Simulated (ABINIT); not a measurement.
# AlP (P1) in ABINIT: convergence with k mesh

Aim: find how far k mesh must go before the results for AlP settle, at PBEsol. This setting moves, with any that are tied to it; all else stays.

All numbers are computed with ABINIT 10.8.3 (patched build); they aren't measurements. Logs are shortened: lines on timing, memory, paths and dates and some standing lists are left out, and cuts for length are marked. The log counts tension as positive stress, the text compression.

**1. The cell of the first run**

The typed cell holds 2 atoms: a = 3.854 Å, b = 3.854 Å, c = 3.854 Å, α = 60.00°, β = 60.00°, γ = 60.00°.

The cell isn't the ideal one: atoms moved at random, drawn with an rms of 0.05 Å.

**2. With k mesh 2 × 2 × 2**

run.abi

```
# Pseudopotentials
pp_dirpath "./"
pseudos "P.upf, Al.upf"

# Structure
acell 7.2838341955 7.2838341955 7.2838341955
rprim
     0.0000000000     0.7071067812     0.7071067812
     0.7071067812     0.0000000000     0.7071067812
     0.7071067812     0.7071067812     0.0000000000
ntypat 2
znucl 15 13
natom 2
typat 1 2
xred
     0.7675500000     0.7486220000     0.7309210000
     0.0038790000    -0.0087620000    -0.0015100000
chkprim 0
chksymtnons 0
tolsym 1.0e-6

# Plane-wave basis
ecut 22.0

# k points
kptopt 1
ngkpt 2 2 2
nshiftk 1
shiftk 0.0 0.0 0.0

# Exchange and correlation
ixc -116133

# Bands and occupations
nband 8
occopt 3
tsmear 0.00183747

# SCF cycle
nstep 100
tolvrs 1.0e-10

# Output
iomode 3
prtwf 0
prtden 0
prteig 0
prtebands 0
enunit 1
prtvol 2
```

Potentials or basis: PseudoDojo NC SR PBEsol v0.4 stringent.

Run with:

```sh
abinit run.abi > log 2>&1
```

Wall time 3.1 s (1 thread of Arm Neoverse V1, shared host); peak memory 0.07 GiB.

The run converged. Its results:

* Free energy: -250.6887 eV
* Pressure: 7.3 GPa
* Largest force: 0.718 eV/Å
* Band gap on the k mesh: 1.00 eV, indirect (least direct gap 2.98 eV)
* Valence electrons inside the program's atomic spheres: P 2.93; Al 0.90

**3. With k mesh 4 × 4 × 4**

run.abi: that of step 2 with these lines changed.

```diff
@@ -26,3 +26,3 @@
 kptopt 1
-ngkpt 2 2 2
+ngkpt 4 4 4
 nshiftk 1
```

Potentials or basis: PseudoDojo NC SR PBEsol v0.4 stringent.

Run with:

```sh
abinit run.abi > log 2>&1
```

Wall time 11 s (1 thread of Arm Neoverse V1, shared host); peak memory 0.07 GiB.

Results (log left out):

```
Free energy                                           : -252.4871 eV
Pressure                                              : 1.5 GPa
Largest force                                         : 0.698 eV/Å
Band gap on the k mesh                                : 1.22 eV, indirect (least direct gap 3.04 eV)
Valence electrons inside the program's atomic spheres : P 2.86; Al 0.92
```

**4. With k mesh 5 × 5 × 5**

run.abi: that of step 3 with these lines changed.

```diff
@@ -26,3 +26,3 @@
 kptopt 1
-ngkpt 4 4 4
+ngkpt 5 5 5
 nshiftk 1
```

Run with:

```sh
abinit run.abi > log 2>&1
```

Wall time 20 s (1 thread of Arm Neoverse V1, shared host); peak memory 0.07 GiB.

Results (log left out):

- Free energy: -252.5605 eV
- Pressure: 1.2 GPa
- Largest force: 0.696 eV/Å
- Band gap on the k mesh: 1.50 eV, indirect (least direct gap 3.05 eV)
- Valence electrons inside the program's atomic spheres: P 2.85; Al 0.92

**5. With k mesh 6 × 6 × 6**

run.abi: that of step 4 with these lines changed.

```diff
@@ -26,3 +26,3 @@
 kptopt 1
-ngkpt 5 5 5
+ngkpt 6 6 6
 nshiftk 1
```

Run with:

```sh
abinit run.abi > log 2>&1
```

Wall time 34 s (1 thread of Arm Neoverse V1, shared host); peak memory 0.08 GiB.

The run converged. Its results:

| Quantity | Value |
| --- | --- |
| Free energy | -252.5812 eV |
| Pressure | 1.1 GPa |
| Largest force | 0.696 eV/Å |
| Band gap on the k mesh | 1.25 eV, indirect (least direct gap 3.05 eV) |
| Valence electrons inside the program's atomic spheres | P 2.85; Al 0.92 |

**6. With k mesh 7 × 7 × 7**

run.abi: that of step 5 with these lines changed.

```diff
@@ -26,3 +26,3 @@
 kptopt 1
-ngkpt 6 6 6
+ngkpt 7 7 7
 nshiftk 1
@@ -49,2 +49 @@
 enunit 1
-prtvol 2
```

Potentials or basis: PseudoDojo NC SR PBEsol v0.4 stringent.

Run with:

```sh
abinit run.abi > log 2>&1
```

It took 53 s on 1 thread of Arm Neoverse V1, shared host; peak memory 0.09 GiB.

The run converged. Its results:

| Property | Result |
| --- | --- |
| Free energy | -252.5875 eV |
| Pressure | 1.0 GPa |
| Largest force | 0.695 eV/Å |
| Band gap on the k mesh | 1.38 eV, indirect (least direct gap 3.05 eV) |
| Valence electrons inside the program's atomic spheres | P 2.85; Al 0.92 |

**7. With k mesh 8 × 8 × 8**

run.abi: that of step 6 with these lines changed.

```diff
@@ -26,3 +26,3 @@
 kptopt 1
-ngkpt 7 7 7
+ngkpt 8 8 8
 nshiftk 1
```

Run with:

```sh
abinit run.abi > log 2>&1
```

Wall time 76 s (1 thread of Arm Neoverse V1, shared host); peak memory 0.1 GiB.

It converged, with:

| Item | Value |
| --- | --- |
| Free energy | -252.5896 eV |
| Pressure | 1.0 GPa |
| Largest force | 0.695 eV/Å |
| Band gap on the k mesh | 1.25 eV, indirect (least direct gap 3.05 eV) |
| Valence electrons inside the program's atomic spheres | P 2.85; Al 0.92 |

**8. With k mesh 10 × 10 × 10**

run.abi: that of step 7 with these lines changed.

```diff
@@ -26,3 +26,3 @@
 kptopt 1
-ngkpt 8 8 8
+ngkpt 10 10 10
 nshiftk 1
```

Run with:

```sh
abinit run.abi > log 2>&1
```

It took 2.5 min on 1 thread of Arm Neoverse V1, shared host; peak memory 0.14 GiB.

The run converged. Its results:

```yaml
Free_energy: -252.5906 eV
Pressure: 1.0 GPa
Largest_force: 0.695 eV/Å
Band_gap_on_the_k_mesh: 1.25 eV, indirect (least direct gap 3.05 eV)
Valence_electrons_inside_the_program's_atomic_spheres: P 2.85; Al 0.92
```

**9. With k mesh 12 × 12 × 12**

run.abi: that of step 8 with these lines changed.

```diff
@@ -26,3 +26,3 @@
 kptopt 1
-ngkpt 10 10 10
+ngkpt 12 12 12
 nshiftk 1
```

Potentials or basis: PseudoDojo NC SR PBEsol v0.4 stringent.

Run with:

```sh
abinit run.abi > log 2>&1
```

run.abo:

```text
.Version 10.8.3 of ABINIT
 Symmetries : space group P1 (#  1); Bravais aP (primitive triclinic)
================================================================================
 Values of the parameters that define the memory need of the present run
     intxc =       0    ionmov =       0      iscf =       7    lmnmax =       6
     lnmax =       6     mgfft =      32  mpssoang =       3    mqgrid =    3001
     natom =       2  nloc_mem =       1    nspden =       1   nspinor =       1
    nsppol =       1      nsym =       1    n1xccc =    2501    ntypat =       2
    occopt =       3   xclevel =       2
       mpw =        1363          nfft =       32768          nkpt =         868
================================================================================
================================================================================

--------------------------------------------------------------------------------
------------- Echo of variables that govern the present computation ------------
--------------------------------------------------------------------------------
 -outvars: echo values of preprocessed input variables --------
            acell      7.2838341955E+00  7.2838341955E+00  7.2838341955E+00 Bohr
              amu      3.09737620E+01  2.69815390E+01
          chkprim           0
      chksymtnons           0
             ecut      2.20000000E+01 Hartree
           enunit           1
                       outvar_i_n : Printing only first  50 k-points.
              ixc     -116133
                       outvar_i_n : Printing only first  50 k-points.
         kptrlatt       12    0    0      0   12    0      0    0   12
          kptrlen      8.74060103E+01
            natom           2
            nband           8
            ngfft          32      32      32
             nkpt         868
            nstep         100
             nsym           1
           ntypat           2
[... 142 lines left out ...]
    2     -0.30795089833048    -0.16151079619563     0.60181009495598
 frms,max,avg= 4.0128746E-01 6.0181009E-01  -8.418E-07  9.748E-06  4.230E-06 e/A
 length scales=  7.283834195500  7.283834195500  7.283834195500 bohr
              =  3.854439061640  3.854439061640  3.854439061640 angstroms
 Fermi (or HOMO) energy (eV) =   5.01570   Average Vxc (eV)=  -9.22123
 Eigenvalues (   eV  ) for nkpt= 868  k points:
 kpt#   1, nband=  8, wtk=  0.00058, kpt=  0.0000  0.0000  0.0000 (reduced coord)
  -7.33510    4.03509    4.25265    4.38699    7.43773    8.67919    8.71639    8.81041
 prteigrs : prtvol=0 or 1, do not print more k-points.

--- !EnergyTerms
iteration_state     : {dtset: 1, }
comment             : Components of total free energy in Hartree
kinetic             :  3.39014260946835E+00
hartree             :  9.05123654528423E-01
xc                  : -3.13025956777089E+00
Ewald energy        : -8.73259417658958E+00
psp_core            :  2.34136071321256E-01
local_psp           : -3.43121725244174E+00
non_local_psp       :  1.48213168830873E+00
internal            : -9.28253697317546E+00
'-kT*entropy'       : -7.03203201091442E-10
total_energy        : -9.28253697387866E+00
total_energy_eV     : -2.52590698938812E+02
band_energy         : -7.46713183492090E-02
...

 Cartesian components of stress tensor (hartree/bohr^3)
  sigma(1 1)= -3.59530024E-05  sigma(3 2)=  3.55258260E-05
  sigma(2 2)= -3.72487573E-05  sigma(3 1)=  1.75866953E-05
  sigma(3 3)= -3.10439629E-05  sigma(2 1)= -7.04121618E-05

-Cartesian components of stress tensor (GPa)         [Pressure=  1.0223E+00 GPa]
- sigma(1 1)= -1.05777385E+00  sigma(3 2)=  1.04520589E+00
- sigma(2 2)= -1.09589628E+00  sigma(3 1)=  5.17418440E-01
- sigma(3 3)= -9.13344922E-01  sigma(2 1)= -2.07159732E+00

== END DATASET(S) ==============================================================
================================================================================

 -outvars: echo values of variables after computation  --------
            acell      7.2838341955E+00  7.2838341955E+00  7.2838341955E+00 Bohr
           etotal     -9.2825369739E+00
            fcart      5.9886914944E-03  3.1408849160E-03 -1.1703343021E-02
                      -5.9886914944E-03 -3.1408849160E-03  1.1703343021E-02
            rprim      0.0000000000E+00  7.0710678120E-01  7.0710678120E-01
                       7.0710678120E-01  0.0000000000E+00  7.0710678120E-01
                       7.0710678120E-01  7.0710678120E-01  0.0000000000E+00
           strten     -3.5953002372E-05 -3.7248757318E-05 -3.1043962896E-05
                       3.5525825966E-05  1.7586695309E-05 -7.0412161846E-05
           xangst      4.0324944438E+00  4.0840827078E+00  4.1323267833E+00
                      -2.7996335982E-02  6.4567094958E-03 -1.3308616491E-02
             xred      7.6755000000E-01  7.4862200000E-01  7.3092100000E-01
                       3.8790000000E-03 -8.7620000000E-03 -1.5100000000E-03
 Calculation completed.
```

Wall time 4.2 min (1 thread of Arm Neoverse V1, shared host); peak memory 0.21 GiB.

Results:

| Property | Result |
| --- | --- |
| Free energy | -252.5907 eV |
| Pressure | 1.0 GPa |
| Largest force | 0.695 eV/Å |
| Band gap on the k mesh | 1.25 eV, indirect (least direct gap 3.05 eV) |
| Valence electrons inside the program's atomic spheres | P 2.85; Al 0.92 |

**10. The series at a glance**

| k mesh | energy less the tightest run, at zero smearing (meV/atom) | pressure (GPa) | largest force (eV/Å) | gap on the mesh (eV) | SCF cycles | CPU time (s) | peak memory (GiB) |
| --- | --- | --- | --- | --- | --- | --- | --- |
| 2 × 2 × 2 | 951.01 | 7.26 | 0.718 | 1.004 | 10 | 3.1 | 0.07 |
| 4 × 4 × 4 | 51.78 | 1.46 | 0.698 | 1.222 | 9 | 11 | 0.07 |
| 5 × 5 × 5 | 15.08 | 1.16 | 0.696 | 1.498 | 9 | 20 | 0.07 |
| 6 × 6 × 6 | 4.77 | 1.07 | 0.696 | 1.249 | 9 | 34 | 0.08 |
| 7 × 7 × 7 | 1.59 | 1.04 | 0.695 | 1.385 | 9 | 53 | 0.09 |
| 8 × 8 × 8 | 0.55 | 1.03 | 0.695 | 1.253 | 9 | 76 | 0.1 |
| 10 × 10 × 10 | 0.06 | 1.02 | 0.695 | 1.253 | 9 | 150 | 0.14 |
| 12 × 12 × 12 | 0.00 | 1.02 | 0.695 | 1.253 | 9 | 250 | 0.21 |

Against the tightest run, the energy stays within 1 meV/atom from 8 × 8 × 8 on; the pressure stays within 0.1 GPa from 6 × 6 × 6 on; the largest force stays within 0.005 eV/Å from 4 × 4 × 4 on; the gap on the mesh stays within 0.01 eV from 8 × 8 × 8 on. Meshes of other sizes hit other points, so gaps and Fermi surfaces needn't settle smoothly. The tightest run that finished is the yardstick and may itself not be fully converged.
